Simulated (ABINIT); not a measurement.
ScGe:

```
CELL_PARAMETERS angstrom
2.00485 -5.05084 0.00000
2.00485 5.05084 0.00000
0.00000 0.00000 3.77495
ATOMIC_POSITIONS crystal
Ge 0.41049 0.58951 0.75000
Ge 0.58951 0.41049 0.25000
Sc 0.13699 0.86301 0.75000
Sc 0.86301 0.13699 0.25000
```

The cell comes from a database or a generator and needn't be the stable form of this composition.

- Program: ABINIT 10.8.3 (patched build)
- Task: single point
- Functional: PBE
- Potentials or basis: JTH PAW PBE v2.0
- Cutoff: 599 eV
- k mesh: 7 × 7 × 7
- Occupations: fermi-dirac, width 0.05 eV
- Spin: no spin polarisation

On this cell: pressure 0.7 GPa; largest force 0.087 eV/Å; band gap on the k mesh none (metal or under the smearing width).

The same run follows on a disturbed copy (atoms moved at random, drawn with an rms of 0.05 Å):

```xyz
4
Lattice="2.0048 -5.0508 0.0000 2.0048 5.0508 0.0000 0.0000 0.0000 3.7750" Properties=species:S:1:pos:R:3 pbc="T T T"
Ge    1.9935    0.9253    2.8468
Ge    2.0106   -0.9548    0.9052
Sc    2.0003    3.6485    2.7954
Sc    2.0081   -3.7103    0.9633
```

What does the disturbed cell give?

The energy (extrapolated to zero smearing) moves by +3.8 meV/atom; pressure 0.8 GPa; largest force 0.380 eV/Å; band gap on the k mesh none (metal or under the smearing width).

Forces in eV/Å, atoms in the order of the input:
```
Ge   0.088 -0.347 -0.128
Ge  -0.058  0.192  0.171
Sc   0.062  0.155  0.094
Sc  -0.093 -0.001 -0.137
```

Stress tensor (GPa, compression positive):
```
 0.73 -0.11  0.01
-0.11  0.50 -0.62
 0.01 -0.62  1.12
```

Cost: of two timed runs behind this (PBE single point; inputs of 4 atoms), the shorter needed 5.3 min of wall time and the longer 26 min, on one thread of Arm Neoverse V1. Launch command: `abinit run.abi > log 2>&1`. The hosts were shared with other jobs, which can slow a run.
